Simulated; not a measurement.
## ScHg: what symmetry allows forces and stress to be

```yaml
crystal:
  lattice:
    - [3.30864, 0.00000, 0.00000]
    - [0.00000, 3.66392, 0.10141]
    - [0.00000, 0.10141, 3.39279]
  atoms:
    - { symbol: Sc, position: [0.52874, 0.50000, 0.50000] }
    - { symbol: Hg, position: [0.97126, 0.00000, 0.00000] }
```

All numbers below come from an electronic-structure code, DFT PBE, scalar-relativistic, plane waves, PAW.

Cutoff 420 eV; k points 12×10×12 on the computed 2-atom cell (Γ-centred); Gaussian smearing, width 0.10 eV; no spin polarisation.

This distorted cell has space group P2, with 2 operations.

Q: Without a calculation: in which directions can each atom feel a force?

A: A force must be left unchanged by every operation that keeps its atom in place, so it lies in the space that those operations leave fixed. Atoms that the group maps onto each other feel forces of one size.
```
atom site symmetry operations at the site equivalent to atom allowed force (Cartesian)
 Sc1              2                       2                   1   along (1.00, 0.00, 0.00)
 Hg2              2                       2                   2   along (1.00, 0.00, 0.00)
```

That leaves 2 independent force components of 6, tied by 1 condition that the forces sum to zero, so 1 remains. A relaxation in this cell that keeps the symmetry moves the atoms in these directions alone.

Q: And the stress tensor?

A: It must be invariant under the point group, which leaves 4 independent components: xz, xy vanish.

Q: Do the computed values obey this?

A: Yes. Forces (eV/Å):
```
Sc1 -0.629  0.000  0.000
Hg2  0.629  0.000  0.000
```

Stress (GPa, compression positive, xx yy zz yz xz xy): 7.61 5.58 6.85 -3.66 0.00 0.00. The program imposes the same operations on density, forces and stress, so this confirms the analysis and is no independent test of the calculation.

Spin–orbit coupling is left out, which can shift energies with elements as heavy as these.

Timing: the PBE single point behind this (2 atoms in its input) took 60 s on one thread (processor not recorded). Command: `dft run input.yaml --threads 1 --pin off --max-ram 1331MiB --backend cpu --events-out ev --progress --plain --runs-dir out`. The program was a development build.
